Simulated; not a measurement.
A series in volume per atom on Zr

Results calculated with an electronic-structure code, not measured. Periodic Kohn-Sham DFT of a crystal at fixed atoms; pressure and stress are positive in compression; the energy is the free energy less that of spherical unpolarised free atoms; site moments are those in the method's own spheres, positive along +z.

Cell of the first row (space group Im-3m, No. 229):
```
Zr
1.0
     -1.7731     1.7731     1.7731
      1.7731    -1.7731     1.7731
      1.7731     1.7731    -1.7731
Zr
1
Direct
  0.00000 0.00000 0.00000
```

Settings of every row: method all-electron PAW; functional PBE; relativity scalar; k mesh 14x14x14; filling fermi-dirac; smearing width 0.08 eV; nucleus gaussian.

Atom start moment: 0 on all atoms.

| row | volume per atom (Å³) | pressure (GPa) |
| --- | --- | --- |
| 1 | 22.296 | 2.263 |
| 2 | 22.533 | 1.286 |
| 3 | 22.77 | 0.35 |
| 4 | 23.245 | -1.407 |
| 5 | 23.482 | ? |
| 6 | 23.719 | -3.021 |
| 7 | 23.956 | -3.778 |
| 8 | 24.193 | -4.504 |
| 9 | 24.668 | -5.865 |
| 10 | 24.905 | -6.504 |
| 11 | 25.142 | -7.115 |

Question: what pressure should row 5 give?

Worked fit of pressure. Take u = (V_r/V)^(2/3) − 1 with V_r = 23.837 Å³ an atom, which is twice the finite (Eulerian) strain; such expansions in the strain, on which the Birch-Murnaghan equation of state is built, carry the rest volume and the bulk modulus. The shown rows have u = 0.04556, 0.03822, 0.031, 0.01691, 0.00331, -0.00331, -0.00983, -0.02259, -0.0288, -0.03491. Least squares give pressure = −3.4021 + 114.142 × u + 223.49 × u² GPa; a straight line predicts inner rows, each left out in turn, worse (root mean square 0.13 against 0.0013 GPa). The rows lie off it by 0.001, -0.001, -0.001, 0.001, 0.001, -0.001, -0.001, 0.002, 0.000, -0.001. The pressure vanishes at u = 0.0282, or V = 22.86 Å³ an atom, and there the bulk modulus at fixed shape and fractions is B = −V dP/dV = (2/3)(1 + u) dP/du = 86.9 GPa. The withheld row has u = 0.01005, so the fit gives −3.4021 + 114.142 × (0.01005) + 223.49 × (0.01005)² = -2.232 GPa.

The calculation gave -2.231 GPa. The fit lies 0.001 GPa (0.011 % of the column's range) below it, one unit of the last digit.

Time and hardware: 11 timed runs behind this needed 3.2 to 4.6 s of wall time each (median 3.5 s), on one thread of Arm Neoverse V2. Launch command: `dft run input.yaml --threads 1 --pin off --max-ram 3072MiB --backend cpu --events-out ev --progress --plain --runs-dir out`. The hosts were shared, and the program was a development build.
